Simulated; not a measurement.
Structures of CsH: which is lowest?

Plane-wave DFT with scalar-relativistic PAW potentials, cutoff 420 eV, Γ-centred meshes chosen by cell and gap, Gaussian smearing with energies taken to zero width. Every cell was relaxed (cell and atoms) in a run of its own, within the symmetry of its start. Functional: PBE.

Relaxed structures (starts from databases or built by putting these elements on another compound's sites):
A. Fm-3m, 2 atoms in the computed cell, a = 6.433 Å; sites (symmetry × multiplicity) Cs m-3m × 4, H m-3m × 4; start: database
B. Pm-3m, 2 atoms in the computed cell, a = 3.854 Å; sites (symmetry × multiplicity) Cs m-3m × 1, H m-3m × 1; start: database

Rank them by energy. Could pressure change the order?

| structure | group | E − E(lowest) (meV/atom) | V (Å³/atom) | gap on mesh (eV) |
| --- | --- | --- | --- | --- |
| A | Fm-3m | 0.0 | 33.28 | 2.36 |
| B | Pm-3m | 51 | 28.62 | 2.61 |

A is lowest, 51 meV/atom under B. B is denser by 4.66 Å³/atom, so pressure favours it: ΔE/ΔV, with ΔE in eV and 1 eV/Å³ = 160.2 GPa, gives about 1.8 GPa for equal enthalpy if both cells were rigid, a rough figure since the two compress differently. Other structures may lie lower than all of these, and vibrations aren't counted.

Spin-orbit coupling is left out, which matters for the bands of heavy elements.

Timing: of two timed runs behind this (PBE cell relaxation; inputs of 2 atoms), the shorter took 1.8 s of wall time and the longer 2.3 s, on 2 threads of Arm Neoverse V1 or Arm Neoverse V2. Launch command: `dft run input.yaml --threads 2 --pin off --max-ram 5120MiB --backend cpu --events-out ev --progress --plain --runs-dir out`. The hosts were shared, so the times are rough. The program was a development build.
